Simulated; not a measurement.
Crystal: ZrTiN2.

```
Zr Ti N
1.0
     1.57391    0.90870    5.11815
    -1.57391    0.90870    5.11815
     0.00000   -1.81740    5.11815
Zr Ti N
1 1 2
Cartesian
  0.0000 0.0000 7.6772
  0.0000 0.0000 0.0000
  0.0000 0.0000 3.9357
  0.0000 0.0000 11.4187
```

The cell comes from a database or a generator and needn't be the stable form of this composition.

- Program: an electronic-structure code
- Task: relaxation of cell and atoms
- Functional: PBEsol
- Potentials or basis: built-in PAW
- Cutoff: 420 eV (not typed: the program's choice for these potentials)
- k mesh: 10 × 10 × 10
- Occupations: fermi-dirac, width 0.05 eV
- Spin: no spin polarisation
- Hubbard terms: Ti d U = 1 eV, Zr d U = 1 eV

At the start: volume 10.98 Å³/atom.

**Question.** How do energy, volume and symmetry change on relaxing?

**Answer.** It ends after 8 steps and the volume is 10.60 Å³/atom (-3.5 %); space group R-3m (No. 166, to 0.05 Å).

Step by step:
| step | energy change (eV) | largest force (eV/Å) | volume (Å³) |
| --- | --- | --- | --- |
| 1 | 0.0000 | 0.2023 | 43.92 |
| 2 | -0.0445 | 0.1997 | 42.00 |
| 3 | -0.0494 | 0.0222 | 42.47 |
| 4 | -0.0496 | 0.0211 | 42.46 |
| 5 | -0.0497 | 0.0002 | 42.42 |
| 6 | -0.0462 | 0.0007 | 42.42 |
| 7 | -0.0463 | 0.0001 | 42.40 |
| 8 | -0.0462 | 0.0001 | 42.40 |

Final structure:
```cif
data_structure
_symmetry_space_group_name_H-M 'P 1'
_symmetry_Int_Tables_number 1
_cell_length_a 5.3735
_cell_length_b 5.3735
_cell_length_c 5.3735
_cell_angle_alpha 33.634
_cell_angle_beta 33.634
_cell_angle_gamma 33.634
_cell_volume 42.40
loop_
_atom_site_label
_atom_site_type_symbol
_atom_site_fract_x
_atom_site_fract_y
_atom_site_fract_z
_atom_site_occupancy
Zr1 Zr 0.50000 0.50000 0.50000 1
Ti1 Ti 0.00000 0.00000 0.00000 1
N1 N 0.25583 0.25583 0.25583 1
N2 N 0.74417 0.74417 0.74417 1
```

Caveat: the plane-wave basis is chosen anew once the cell has moved, so the energies of steps on either side of that aren't comparable; the pressure holds a Pulay correction of +0.4 GPa for the finite cutoff; U without spin polarisation on a metal has little footing; the PAW data sets come from PBE, with cores solved anew for the run's functional, which leaves a small shift of forces and pressure.

The PBEsol+U cell relaxation behind this (4 atoms in its input) took 43 s of wall time on 2 threads of Arm Neoverse V1, with a peak memory of 0.52 GiB. Launch command: `dft run input.yaml --threads 2 --pin off --max-ram 5632MiB --backend cpu --events-out ev --progress --plain --runs-dir out`. The host was shared, so the time is rough. The program was a development build.
